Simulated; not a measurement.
# CaIn: what symmetry allows forces and stress to be

```xyz
2
Lattice="3.8434 0.0000 0.0000 0.0000 3.8434 0.0000 0.0000 0.0000 3.8434" Properties=species:S:1:pos:R:3 pbc="T T T"
Ca    0.0450    0.0000    0.0000
In    1.9217    1.9217    1.9217
```

The calculation used DFT PBEsol, scalar-relativistic, plane waves, PAW.

Plane waves to 420 eV, a k mesh through Γ of 10×10×10 on the computed 2-atom cell and Gaussian smearing (0.10 eV); no spin polarisation.

This distorted cell has space group P4mm, with 8 operations.

Q: Without a calculation: in which directions can each atom feel a force?

A: A force must be left unchanged by every operation that keeps its atom in place, so it lies in the space that those operations leave fixed. Atoms that the group maps onto each other feel forces of one size.
```csv
atom,site symmetry,operations at the site,equivalent to atom,allowed force (Cartesian)
Ca1,4mm,8,1,"along (1.00, 0.00, 0.00)"
In2,4mm,8,2,"along (1.00, 0.00, 0.00)"
```

That leaves 2 independent force components of 6, tied by 1 condition that the forces sum to zero, so 1 remains. A relaxation in this cell that keeps the symmetry moves the atoms in these directions alone.

Q: And the stress tensor?

A: It must be invariant under the point group, which leaves 2 independent components: yz, xz, xy vanish; yy = zz.

Q: Do the computed values obey this?

A: Yes. Forces (eV/Å):
```
Ca1 -0.106  0.000  0.000
In2  0.106  0.000  0.000
```

Stress (GPa, compression positive, xx yy zz yz xz xy): -1.27 -1.25 -1.25 0.00 0.00 0.00. The program imposes the same operations on density, forces and stress, so this confirms the analysis and is no independent test of the calculation.

The PBEsol single point behind this (2 atoms in its input) needed 27 s of wall time on one thread (processor not recorded). Launch command: `dft run input.yaml --threads 1 --pin off --max-ram 1331MiB --backend cpu --events-out ev --progress --plain --runs-dir out`. The program was a development build.
